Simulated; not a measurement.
A run of the program:

File input.yaml:

```yaml
crystal:
  lattice:
    - [0.0, 2.790765, 2.790765]
    - [2.790765, 0.0, 2.790765]
    - [2.790765, 2.790765, 0.0]
  atoms:
    - { symbol: Hg, position: [0.0, 0.0, 0.0] }
    - { symbol: S, position: [0.5, 0.5, 0.5] }
kpoints:
  mp_grid: { grid: [8, 8, 8] }
scf:
  occupations: { method: fermi_dirac, width: 0.05 }
hamiltonian:
  xc: pbesol
  pseudopotentials: { kind: all_electron, lapw: { basis_error: 0.001 } }
output:
  forces: true
  stress: true
relax:
  f_tol: 0.005
  max_steps: 60
  cell: { p_target: 20 }
```

Potentials or basis: all-electron LAPW, scalar-relativistic.

Launch:

```console
$ dft run input.yaml --threads 1 --pin off --max-ram 3072MiB --backend cpu --events-out ev --progress --plain --runs-dir out
```

Hardware: 1 thread of Arm Neoverse V2, on a shared host.

Problem. Estimate the wall time of this run.

Solution. It took 27 s on 1 thread of Arm Neoverse V2 (shared host), peak memory 0.3 GiB. Counts: scf iterations 30, plane waves 331, k points 29, bands 29, ion steps 6.
